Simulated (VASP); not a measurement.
Crystal: AgI.

```
I Ag
1.0
     0.00000    3.23650    3.23650
     3.23650    0.00000    3.23650
     3.23650    3.23650    0.00000
I Ag
1 1
Direct
  0.75000 0.75000 0.75000
  0.00000 0.00000 0.00000
```

Measurements of this composition are mostly on another form, of space group No. 229.

Base run:

| Quantity | Value |
| --- | --- |
| Program | VASP 6.6.1 |
| Functional | HSE06 |
| Potentials or basis | VASP PAW PBE potentials, release 64 (I, Ag) |
| Cutoff | 520 eV |
| k mesh | 6 × 6 × 6 |
| Occupations | gaussian, width 0.02 eV |
| Spin | no spin polarisation |

Its results: band gap on the k mesh 2.48 eV, direct; pressure 2.0 GPa.

Question: The run is repeated on the same cell with these changes: functional from HSE06 to PBE0. What comes out?

Answer: Band gap on the k mesh 3.12 eV, direct; pressure 1.9 GPa.

Caveats: the PAW data sets were made with another functional, which shifts forces and pressure a little; spin-orbit coupling is left out, which moves the levels of the heavy elements.

Wall time of the runs with 2 atoms in the input: HSE06 band structure, 17 min; PBE0 band structure, 17 min. They ran on 4 MPI ranks of Intel Xeon 6975P-C (Granite Rapids). Launch command: `mpirun -np 4 vasp_std > vasp.out`. This isn't a like-for-like benchmark. The hosts were shared with other jobs.
